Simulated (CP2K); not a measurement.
**EuMg2Sb2 under changes of volume**

One of the cells (29.490 Å³/atom); the others are scaled copies at fixed shape and fractional positions:

```
Eu Sb Mg
1.0
     4.69500    0.00000    0.00000
    -2.34750    4.06599    0.00000
     0.00000    0.00000    7.72400
Eu Sb Mg
1 2 2
Direct
  0.00000 0.00000 0.00000
  0.33333 0.66667 0.25290
  0.66667 0.33333 0.74710
  0.66667 0.33333 0.36920
  0.33333 0.66667 0.63080
```

- Program: CP2K 2026.2
- Functional: PBEsol
- Potentials or basis: GTH_POTENTIALS Eu GTH-PBE-q17; POTENTIAL_UZH Sb GTH-PBE-q5, Mg GTH-PBE-q10; DZVP-MOLOPT-SR-GTH, DZVP-MOLOPT-PBE-GTH basis
- Density cutoff: 19048 eV
- k mesh: 7 × 7 × 4
- Occupations: fermi-dirac, width 0.05 eV
- Spin: collinear spin, ferromagnetic start
- Starting moments: [7.0, 0.0, 0.0, 0.0, 0.0] μB

```tsv
volume (Å³/atom)	energy over the lowest point (meV/atom)	pressure (GPa)	largest force (eV/Å)
27.721	?	?	?
28.310	15.85	2.9	0.351
28.900	7.00	1.9	0.301
29.490	1.84	0.9	0.253
30.080	0.00	0.1	0.209
30.670	1.17	-0.7	0.168
31.259	5.06	-1.4	0.130
```

Task: What does the run at 27.721 Å³/atom give?

Result: Energy over the lowest point 28.75 meV/atom; pressure 4.1 GPa; largest force 0.406 eV/Å.

Worked out: A Birch-Murnaghan fit of order 3 (a polynomial in V^(-2/3)) to the other rows has its minimum at 30.14 Å³/atom with B0 = V·E''(V) = 41 GPa and B' = 4.1 at fixed shape and positions, which overstates the stiffness. It gives 28.74 meV/atom at 27.721 Å³/atom, against the run's 28.75, and -dE/dV = 4.1 GPa, against 4.1.

Energies are extrapolated to zero smearing.

Caveats: the potentials were made for another functional, which shifts forces and pressure; the basis of atomic orbitals isn't converged, which shifts pressures, moduli and gaps; a cell with one magnetic atom can't hold antiferromagnetic order, which such compounds often take; without U or exact exchange the f levels are misplaced, which can shift volumes.

Run times: 7 timed runs behind this (PBEsol single point; inputs of 5 atoms) needed 3.4 to 4.1 min of wall time each (median 3.8 min), on 4 MPI ranks of Arm Neoverse N1. Launch command: `OMP_NUM_THREADS=1 mpirun -n 4 cp2k.psmp -i eumg2sb2_eos.inp -o eumg2sb2_eos.out`. The hosts were shared, so the times are rough.
